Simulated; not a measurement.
# AgIO3: I-127 nuclear quadrupole resonance

Cell: a Materials Project structure (computed, not necessarily an observed phase), atoms as given.

Space group Pnma (No. 62); a = 6.6458, b = 8.4451, c = 5.9151 Å.

| site | Wyckoff | site symmetry | x | y | z |
| --- | --- | --- | --- | --- | --- |
| Ag | 4b | -1 | 0.5000 | 0.0000 | 0.0000 |
| I | 4c | .m. | 0.0182 | 0.2500 | 0.0121 |
| O9 | 8d | 1 | 0.1667 | 0.0855 | 0.1329 |
| O11 | 4c | .m. | 0.3983 | 0.7500 | 0.2150 |

One atom of each set is listed.

Level of theory: DFT, r2SCAN, plane waves and PAW, scalar-relativistic, 500 eV cutoff, Γ-centred 3×3×4 k-points, Fermi–Dirac smearing 0.02 eV.

I-127: I = 5/2, Q = -688.2 mb (year-2017 value). Static lattice, zero field.

Question: At which frequencies do the I-127 NQR lines lie?

Answer: For I = 5/2 and η = 0 the lines are 3|C_Q|/20 and twice that; η pulls their ratio below 2.

| site | atoms | V_zz (10²¹ V/m²) | C_Q (MHz) | η | line frequencies (MHz) |
| --- | --- | --- | --- | --- | --- |
| I | 4 | -50.2 | 836 | 0.01 | 125.4, 250.8 |

At I V_zz stands upright on the plane through its three neighbours (within 2°).

At this cell the principal stresses reach 5 GPa in size with r2SCAN, which can matter for small gradients. The largest force is 0.9 eV/Å, so the atoms aren't at the calculated equilibrium and relaxing them would move these values. Without spin–orbit coupling the gradients at and beside I can be off by some per cent, at some sites by more. With these PAW files V_zz is typically within 2 to 3 % of all-electron values, but misses above 10 % occur on I.

Hardware: 1 thread of Arm Neoverse V2 (aarch64; 8 cores open to the job, memory cap 2.5 GiB, no GPU), a shared host with a load of 0.2 a core. Wall time 97 s, CPU time 97 s, peak memory 1.4 GiB.
